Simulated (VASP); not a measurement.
Input of a VASP 6.6.1 run:

File INCAR:

```
SYSTEM = Sn2Ir
  PREC = Accurate
  ENCUT = 600
  EDIFF = 1E-7
  ISMEAR = 0
  SIGMA = 0.1
  LREAL = .FALSE.
  LASPH = .TRUE.
  NELM = 100
  ALGO = Fast
  ISIF = 3
  LWAVE = .FALSE.
  LCHARG = .FALSE.
  GGA = PE
  IVDW = 12
  IBRION = 2
  NSW = 100
  EDIFFG = -0.01
```

Contents of KPOINTS:

```
regular mesh
0
G
  12 12 12
  0 0 0
```

POSCAR

```
Sn2Ir
1.0
    0.0000000000      3.1835248500      3.1835248500
    3.1835248500      0.0000000000      3.1835248500
    3.1835248500      3.1835248500      0.0000000000
Sn Ir
2 1
Direct
    0.7500000000      0.7500000000      0.7500000000
    0.2500000000      0.2500000000      0.2500000000
    0.0000000000      0.0000000000      0.0000000000
```

Potentials or basis: VASP PAW PBE potentials, release 64 (Sn_d, Ir).

Command:

```console
$ cat potpaw_PBE.64/Sn_d/POTCAR potpaw_PBE.64/Ir/POTCAR > POTCAR
$ mpirun -np 1 vasp_std > vasp.out
```

Problem. Estimate the dispersion energy per atom.

Solution. -0.487 eV.

Problem. What does it give for the band gap on the k mesh?

Solution. None (metal or under the smearing width).

Final structure:
```cif
data_structure
_symmetry_space_group_name_H-M 'P 1'
_symmetry_Int_Tables_number 1
_cell_length_a 4.5022
_cell_length_b 4.5022
_cell_length_c 4.5022
_cell_angle_alpha 60.000
_cell_angle_beta 60.000
_cell_angle_gamma 60.000
_cell_volume 64.53
loop_
_atom_site_label
_atom_site_type_symbol
_atom_site_fract_x
_atom_site_fract_y
_atom_site_fract_z
_atom_site_occupancy
Sn1 Sn 0.75000 0.75000 0.75000 1
Sn2 Sn 0.25000 0.25000 0.25000 1
Ir1 Ir 0.00000 0.00000 0.00000 1
```

Caveat: the relaxation stopped at its first step, so nothing moved. The run has no spin-orbit coupling, so splittings on Ir are missing.

Cost: the PBE+D3(BJ) cell relaxation behind this (3 atoms in its input) took 67 s of wall time on one MPI rank of Intel Xeon 6975P-C (Granite Rapids). The host was shared, so the time is rough.
